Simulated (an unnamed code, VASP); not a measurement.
Two plane-wave programs on CdSe

```
Cd Se
1.0
     0.00000    3.04670    3.04670
     3.04670    0.00000    3.04670
     3.04670    3.04670    0.00000
Cd Se
1 1
Direct
  0.00000 0.00000 0.00000
  0.50000 0.50000 0.50000
```

Alike in both runs: task single point; functional PBEsol; k mesh 6 × 6 × 6; occupations gaussian, width 0.1 eV; no spin polarisation.

```csv
,VASP,unnamed code
version,VASP 6.6.1,unnamed code
potentials or method,"VASP PAW PBE potentials, release 64 (Cd, Se)","scalar-relativistic, plane waves, PAW"
plane-wave cutoff (eV),520,420
valence electrons in the cell,18,36
```

The unnamed code gave:

- gap on the k mesh at the Fermi level (eV): none
- pressure (GPa): -9.5

Question: Estimate VASP's values.

Answer: gap on the k mesh at the Fermi level (eV): none; pressure (GPa): -9.3.

A gap of «none» marks a metal or a gap that the smearing closes. The functional is the same, so the differences come from potentials, cutoffs and numerics. The two sets of potentials don't hold the same shells in valence.

Caveats: the PAW data sets were made with another functional, which shifts forces and pressure a little (VASP).

Time and hardware:

- unnamed code: 3.1 s of wall time on 1 thread (processor not recorded), started by `dft run input.yaml --threads 1 --pin off --max-ram 1331MiB --backend cpu --events-out ev --progress --plain --runs-dir out`.

Each run was timed once on a host shared with other jobs, which can slow it. A run may also have computed things that aren't shown. The unnamed code was a development build. These times show the scale of the cost.
